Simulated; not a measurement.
# ScRu, relaxation

The input file (plane waves):

```yaml
crystal:
  lattice:
    - [3.195005, 0.0, 0.0]
    - [0.0, 3.195005, 0.0]
    - [0.0, 0.0, 3.195005]
  atoms:
    - { symbol: Sc, position: [0.5, 0.5, 0.5] }
    - { symbol: Ru, position: [0.0, 0.0, 0.0] }
  symmetry: { tolerance: 0.0003 }
kpoints:
  mp_grid: { grid: [11, 11, 11], shift: [0, 0, 0] }
magnetization:
  spin_polarized: false
scf:
  occupations: { method: fermi_dirac }
  lower_state_search: "off"
hamiltonian:
  pseudopotentials: { kind: paw }
  xc: pbe
basis:
  ecutwfc: 420
  fft_grid_basis: typed
relax:
  max_steps: 40
  cell: { p_target: 0.0 }
  f_tol: 0.03
output:
  forces: true
  stress: true
  eigenvalues: true
  bader: true
  populations: true
  elf: true
  write_potential: true
  volumetric_format: npy
  dos:
    e_range: [-12, 8]
    de: 0.05
    projected: { site_lists: { Ru: [Ru], Sc: [Sc] } }
  write_density: true
checkpoint:
  read: saved_state
```

Run with:

```bash
dft run input.yaml --threads 2 --pin off --max-ram 2560MiB --backend cpu --events-out ev --progress --plain --runs-dir out
```

Origin of the cell: a database entry, scaled a little.

The smearing width isn't typed, so it takes its default of 0.1 eV.

The saved state is a converged single point of the same cell.

Steps («new basis» is an SCF on plane waves selected anew at the same cell):

| step | ΔF (meV/atom) | max force component (eV/Å) | P (GPa) | volume (Å³) | SCF iterations | step was |
| --- | --- | --- | --- | --- | --- | --- |
| 1 | 0.0 | 0.000 | 2.36 | 32.61 | 6 | accepted |
| 2 | 0.3 | 0.000 | -2.30 | 33.71 | 6 | rejected |
| 3 | -1.8 | 0.000 | 0.00 | 33.15 | 7 | accepted |
| 4 | -1.9 | 0.000 | 0.00 | 33.15 | 9 | new basis |

Step 1, with forces in eV/Å:

```xyz
2
Lattice="3.195 0.000 0.000 0.000 3.195 0.000 0.000 0.000 3.195" Properties=species:S:1:pos:R:3:forces:R:3 pbc="T T T" step=1
Sc    1.598    1.598    1.598    0.000    0.000    0.000
Ru    0.000    0.000    0.000    0.000    0.000    0.000
```

Step 4, with forces in eV/Å:

```xyz
2
Lattice="3.212 0.000 0.000 0.000 3.212 0.000 0.000 0.000 3.212" Properties=species:S:1:pos:R:3:forces:R:3 pbc="T T T" step=4
Sc    1.606    1.606    1.606    0.000    0.000    0.000
Ru    0.000    0.000    0.000    0.000    0.000    0.000
```

```yaml
Free_energy_lowered_by: 1.9 meV/atom
Volume_change: 1.63 %
Final_pressure: 0.00 GPa
Relaxation_steps_listed: 4
```

Caveats: no moments, though an odd count or open d shells may carry them; the relaxation held the start's symmetry, so the end may be a saddle point.

The run took 18 s of wall time on 2 CPU thread(s) of a shared host, from a saved density.
